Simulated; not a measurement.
A zone-centre phonon calculation by perturbation theory of a 5-atom cell of BaTiO₃ started from a crystallographic database with the program, at the level PBEsol. The geometry is the PBEsol minimum.

```yaml
crystal:
  lattice:
    - [2.817315619, 1.626577931, 2.3084175361]
    - [-2.817315619, 1.626577931, 2.3084175361]
    - [0.0, -3.2531558621, 2.3084175361]
  atoms:
    - { symbol: Ba, position: [-0.0023668228, -0.0023668228, -0.0023668228] }
    - { symbol: Ti, position: [0.4865767779, 0.4865767779, 0.4865767779] }
    - { symbol: O, position: [0.5095685533, 0.5095685533, 0.0158529384] }
    - { symbol: O, position: [0.0158529384, 0.5095685533, 0.5095685533] }
    - { symbol: O, position: [0.5095685533, 0.0158529384, 0.5095685533] }
kpoints:
  mp_grid: { grid: [6, 6, 6] }
hamiltonian:
  xc: pbesol
scf:
  occupations: { method: fixed }
phonons:
  method: dfpt
  dielectric: true
  qpoints: [[0, 0, 0]]
  rigid_motions: translations
```

The output follows, shortened, with numbered blanks.
```
Pseudopotential: Ba, paw, valence charge 10, recommended cutoff 420 eV (normal)
Pseudopotential: Ti, paw, valence charge 12, recommended cutoff 420 eV (normal)
Pseudopotential: O, paw, valence charge 6, recommended cutoff 420 eV (normal)
Functional definition: PBEsol
Crystal: 5 atoms, lattice volume = 63.471 Å³
Basis set: ecut = 420 eV, 1237 PW (Γ)
Bands: 25, of which v1, the nominal top of the filled ones, is band 20 counted from 1 (19 counted from 0)
Symmetry: 6 space group operations
k-points: 112 of 216 (irreducible under 1 space group operation, time reversal used)
SCF 1 converged in 9 iterations: F = -10027.484026 eV  dr2 = 3.05e-11
SCF 1 converged in 5 iterations: F = -10027.480514 eV  dr2 = 1.01e-8
SCF converged after 9 iterations
Free energy (F): -10027.484026 eV
Fermi energy:    10.257230 eV
--- Phonons (Γ-DFPT): 7 representative perturbations + reference, on 112 of 216 k-points ---
[1]
  ε∞ (high-frequency dielectric tensor):
[2]
  ε⁰ (static dielectric tensor: ions relaxed, cell fixed):
       67.872773     0.000000     0.000000
        0.000000    67.872773     0.000000
        0.000000     0.000000    35.025661
  ε⁰ − ε∞ (ionic part):
[3]
  Born effective charges Z* (e; rows j = field, columns β = displacement):
    site 0:
         2.81583    0.00000    0.00000
         0.00000    2.81583    0.00000
         0.00000    0.00000    2.77114
    site 1:
         6.60639    0.00000    0.00000
         0.00000    6.60639    0.00000
         0.00000    0.00000    5.72561
    site 2:
        -1.99838    0.00000    0.00000
         0.00000   -4.28310    1.46265
         0.00000    1.28384   -2.83225
    site 3:
        -3.71192   -0.98931   -1.26669
        -0.98931   -2.56956   -0.73133
        -1.11184   -0.64192   -2.83225
    site 4:
        -3.71192    0.98931    1.26669
         0.98931   -2.56956   -0.73133
         1.11184   -0.64192   -2.83225
  ε∞ is read to err by 1.7e-2, Z* by 5.2e-2 e
  optical modes at Γ without the LO–TO term, one row a degenerate level:
      ω (cm⁻¹)  modes    IR ((D/Å)²/amu)
[4]
  optical modes at Γ + LO–TO along q̂ = [1.0000, 0.0000, 0.0000]:
      ω (cm⁻¹)  modes    IR ((D/Å)²/amu)
[5]
  optical modes at Γ + LO–TO along q̂ = [0.0000, 1.0000, 0.0000]: as above
  optical modes at Γ + LO–TO along q̂ = [0.0000, 0.0000, 1.0000]:
      ω (cm⁻¹)  modes    IR ((D/Å)²/amu)
[6]
```

Task: What stood in the gaps? They hold the frequencies, ε∞ (with the ionic part, where printed).

Result:
```
[1]
  Γ frequencies (cm⁻¹): 0.00 0.00 0.00 163.95 163.95 168.13 206.86 206.86 262.00 275.18 292.97 292.97 472.71 472.71 517.09
[2]
        6.155584     0.000000     0.000000
        0.000000     6.155584     0.000000
        0.000000     0.000000     5.714592
[3]
       61.717189     0.000000     0.000000
        0.000000    61.717189     0.000000
        0.000000     0.000000    29.311069
[4]
        163.95      2            31.1852
        168.13      1             5.4511
        206.86      2           104.7207
        262.00      1            44.2764
        275.18      1             0.0000
        292.97      2             0.0010
        472.71      2            14.7203
        517.09      1             9.1953
[5]
        163.95      1            15.5926
        168.13      1             5.4511
        174.33      1             0.0209
        206.86      1            52.3604
        262.00      1            44.2764
        275.18      1             0.0000
        292.97      1             0.0000
        292.97      1             0.0005
        441.10      1             2.8808
        472.71      1             7.3602
        517.09      1             9.1953
        692.32      1            72.4119
[6]
        163.95      2            31.1852
        179.18      1             0.0716
        206.86      2           104.7207
        275.18      1             0.0000
        292.97      2             0.0010
        460.93      1             5.4062
        472.71      2            14.7203
        682.80      1            53.4450
```

All optical modes at Γ are real, from 164 to 517 cm⁻¹ without the longitudinal term; this says nothing of other wave vectors. With the long-range field the highest mode reaches 692 cm⁻¹. ε∞: 6.16 along x and y, 5.71 along z. With the ions relaxed, ε⁰ is 68 along x and y, 35 along z. Born charges, averaged over directions: Ba +2.80, Ti +6.31, O -3.04 e.

Command: `dft run input.yaml --threads 4 --pin off --max-ram 7372MiB --backend cpu --events-out ev --progress --plain --runs-dir out`. Wall time 74 s on 4 threads of Arm Neoverse V2 (shared host); peak host memory 1.1 GiB.

No spin polarisation and no zero-point or thermal motion.

The runs are scalar-relativistic, without spin-orbit coupling.
